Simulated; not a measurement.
Density of states of Te2Au (P-3m1, a = 4.155 Å, b = 4.155 Å, c = 5.084 Å, α = 90.00°, β = 90.00°, γ = 120.00°), in states per eV and primitive cell, averaged over bins of 0.4 eV. All numbers below come from DFT PBEsol, scalar-relativistic, plane waves, PAW.

Plane waves to 420 eV, a k mesh through Γ of 12×12×8 on the computed 3-atom cell and Gaussian smearing (0.10 eV); no spin polarisation.

The cell is relaxed at this level. The states (both spins) are summed by tetrahedra on a 18×18×12 mesh at the self-consistent density. Energies are bin centres; the table starts no lower than −8 eV and ends at 6 eV, or lower where the solved bands end.

It is a metal at this level.

| E − E_F (eV) | total | Te 5p | Au 5d | Au 6s | Te 5s |
| --- | --- | --- | --- | --- | --- |
| -6.65 | 0.96 | 0.54 | 0.21 | 0.18 | 0.02 |
| -6.25 | 3.11 | 1.59 | 1.11 | 0.34 | 0.06 |
| -5.85 | 5.10 | 2.02 | 2.91 | 0.10 | 0.05 |
| -5.45 | 4.17 | 1.24 | 2.71 | 0.10 | 0.09 |
| -5.05 | 3.56 | 0.69 | 2.58 | 0.12 | 0.14 |
| -4.65 | 7.90 | 0.71 | 6.84 | 0.15 | 0.16 |
| -4.25 | 4.49 | 0.56 | 3.49 | 0.30 | 0.11 |
| -3.85 | 1.81 | 0.67 | 0.86 | 0.16 | 0.10 |
| -3.45 | 1.93 | 1.16 | 0.61 | 0.06 | 0.06 |
| -3.05 | 1.98 | 1.36 | 0.48 | 0.04 | 0.06 |
| -2.65 | 2.08 | 1.52 | 0.40 | 0.04 | 0.07 |
| -2.25 | 2.08 | 1.59 | 0.31 | 0.04 | 0.07 |
| -1.85 | 1.94 | 1.53 | 0.23 | 0.04 | 0.08 |
| -1.45 | 1.82 | 1.44 | 0.20 | 0.03 | 0.07 |
| -1.05 | 1.32 | 1.02 | 0.17 | 0.03 | 0.05 |
| -0.65 | 1.31 | 0.99 | 0.17 | 0.04 | 0.05 |
| -0.25 | 1.80 | 1.36 | 0.23 | 0.06 | 0.06 |
| 0.15 | 1.33 | 1.01 | 0.16 | 0.04 | 0.04 |
| 0.55 | 1.63 | 1.25 | 0.19 | 0.06 | 0.04 |
| 0.95 | 1.58 | 1.23 | 0.18 | 0.05 | 0.03 |
| 1.35 | 1.47 | 1.19 | 0.16 | 0.03 | 0.02 |
| 1.75 | 1.24 | 1.02 | 0.12 | 0.03 | 0.01 |
| 2.15 | 0.58 | 0.43 | 0.04 | 0.07 | 0.00 |
| 2.55 | 0.42 | 0.15 | 0.01 | 0.17 | 0.02 |
| 2.95 | 0.83 | 0.31 | 0.01 | 0.30 | 0.03 |
| 3.35 | 1.67 | 0.66 | 0.03 | 0.52 | 0.04 |
| 3.75 | 1.45 | 0.54 | 0.02 | 0.42 | 0.04 |
| 4.15 | 1.14 | 0.25 | 0.01 | 0.20 | 0.01 |
| 4.55 | 2.02 | 0.18 | 0.01 | 0.12 | 0.01 |
| 4.95 | 1.52 | 0.10 | 0.01 | 0.04 | 0.00 |
| 5.35 | 1.07 | 0.04 | 0.00 | 0.02 | 0.00 |
| 5.75 | 1.71 | 0.05 | 0.00 | 0.04 | 0.01 |

The columns after the total are the Löwdin projections on the occupied valence shells of the potentials. The rest of the total lies in shells that are empty in the free atom, which aren't projected, and between the atoms.

Spin-orbit coupling is left out, which matters for the bands of heavy elements.

Cost: 1 run of about 2.8 core-minutes, on AMD EPYC (Zen 3) (shared hosts).